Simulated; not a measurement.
Varying the input for CaHg

All trials start from this input:

```yaml
crystal:
  lattice:
    - [3.75465468, 0.0, 0.0]
    - [0.0, 3.75465468, 0.0]
    - [0.0, 0.0, 3.75465468]
  atoms:
    - { symbol: Ca, position: [0.0, 0.0, 0.0] }
    - { symbol: Hg, position: [0.5, 0.5, 0.5] }
basis:
  ecutwfc: 420
kpoints:
  mp_grid: { grid: [6, 6, 6] }
hamiltonian:
  xc: pbe
scf:
  occupations: { method: gaussian, width: 0.1 }
output:
  forces: true
  stress: true
  eigenvalues: true
```

Command:

```bash
dft run input.yaml --threads 1 --pin off --max-ram 1331MiB --backend cpu --events-out ev --progress --plain --runs-dir out
```

The run converges in 6 SCF iterations on 20 irreducible k-points: pressure 1.80 GPa, no gap.

These settings were drawn at random to show what each does; none of the numbers is a converged property of the crystal. Each trial's input is given as a difference from the reference's; energies are extrapolated to zero smearing where there is one, and pressure is positive in compression.

Question: Trial 1:

```diff
 basis:
-  ecutwfc: 420
+  ecutwfc: "37 Ry"
+  ecutrho_ratio: 6
 kpoints:
-  mp_grid: { grid: [6, 6, 6] }
+  mp_grid: { kspacing: 0.78 }
 scf:
-  occupations: { method: gaussian, width: 0.1 }
+  occupations: { method: tetrahedron_uncorrected }
+  n_extra_bands: 8
+  max_iter: 30
+  convergence: { dr2_threshold: "1e-4 eV" }
+dielectric:
+  field_mesh: kpoints
```

How does this run end?

Answer: The program refuses the input:

```text
Error: dielectric: with output.stress: true / relax.cell: / md.ensemble: npt_langevin / elastic: — a dielectric run assembles no stress — the request is not carried onto its reference SCF, so the run would end without the tensor the deck asked for; drop the stress request and compute the stress in a separate scf run of the same crystal
```

Next try, with these keys changed back:

```diff
-dielectric:
-  field_mesh: kpoints
```

The run converges in 6 SCF iterations on 4 irreducible k-points: energy 313 meV per atom above the reference, pressure 3.04 GPa, no gap. It warns that the printed bands weren't solved further after the SCF; that the SCF threshold is loose for the forces; that the SCF threshold is loose for the stress.

Question: Trial 2:

```diff
 basis:
-  ecutwfc: 420
+  ecutwfc: 340
 kpoints:
-  mp_grid: { grid: [6, 6, 6] }
+  mp_grid: { grid: [2, 2, 2] }
 scf:
-  occupations: { method: gaussian, width: 0.1 }
+  occupations: { method: cold, width: 0.18 }
```

How does this run end?

Answer: The run converges in 6 SCF iterations on 4 irreducible k-points: energy 92.2 meV per atom below the reference, pressure 1.04 GPa, no gap. It warns that the cutoff lies under the recommended one, 420 eV for these potentials.

Question: Trial 3:

```diff
 scf:
-  occupations: { method: gaussian, width: 0.1 }
+  occupations: { method: gaussian, width: 0.013 }
+  mixing: { algorithm: msr1, ndim: 6, preconditioner: ldos }
+  max_iter: 93
```

What does the program give?

Answer: The run converges in 8 SCF iterations on 20 irreducible k-points: energy 1.47 meV per atom above the reference, pressure 1.58 GPa, no gap.

Question: Trial 4:

```diff
 basis:
-  ecutwfc: 420
+  ecutwfc: -300
+  ecutrho_ratio: 12
 scf:
+  max_iter: 73
```

How does this run end?

Answer: The program refuses the input:

```text
Error: invalid value for `basis.ecutwfc`: must be finite and > 0; got -300 eV
```

Next try, with these keys changed back:

```diff
 basis:
-  ecutwfc: -300
+  ecutwfc: 420
```

The run converges in 6 SCF iterations on 20 irreducible k-points: energy 0.01 meV per atom above the reference, pressure 1.80 GPa, no gap.

Question: Trial 5 (strained):

```diff
 crystal:
   lattice:
-    - [3.75465468, 0.0, 0.0]
-    - [0.0, 3.75465468, 0.0]
-    - [0.0, 0.0, 3.75465468]
+    - [3.7637811923, 0.0272798119, 0.0532609015]
+    - [0.0272798119, 3.6747071846, 0.022294171]
+    - [0.0532609015, 0.022294171, 3.7040354728]
-basis:
-  ecutwfc: 420
+basis: {}
 kpoints:
-  mp_grid: { grid: [6, 6, 6] }
+  mp_grid: { kspacing: 1.1 }
 hamiltonian:
+  pseudopotentials: { kind: nc }
 scf:
+  convergence: { dr2_threshold: "1e-2 eV" }
```

How does this run end?

Answer: The run converges in 5 SCF iterations on 8 irreducible k-points: at 925 eV, the cutoff that these potentials take when none is typed, pressure 2.93 GPa, no gap. It warns that the SCF threshold is loose for the forces; that not every printed level is settled; that the SCF threshold is loose for the stress.

Question: Trial 6:

```diff
 basis:
-  ecutwfc: 420
+  ecutwfc: 290
 kpoints:
-  mp_grid: { grid: [6, 6, 6] }
+  mp_grid: { grid: [2, 2, 2] }
 hamiltonian:
+  hubbard: { sites: [{ species: Hg, l: d, u_eff: 2.6 }] }
 scf:
-  occupations: { method: gaussian, width: 0.1 }
+  occupations: { method: fermi_dirac, width: "0.02 Ry" }
+  eigensolver: { kind: davidson }
+  max_iter: 80
+  convergence: { dr2_threshold: "1e-7 eV" }
```

How does this run end?

Answer: The run converges in 8 SCF iterations on 4 irreducible k-points: pressure 2.70 GPa, no gap. It warns that the cutoff lies under the recommended one, 420 eV for these potentials; that the count of filled bands differs between k-points; that the SCF threshold is loose for the stress. Under a U the state reached may not be the lowest.

Wall times with 2 atoms in the input, where recorded: PBE single point (6 runs), 1.3 to 3.8 s each; PBE+U single point, 3.1 s. They ran on one thread (processor not recorded). This isn't a like-for-like benchmark. The program was a development build.
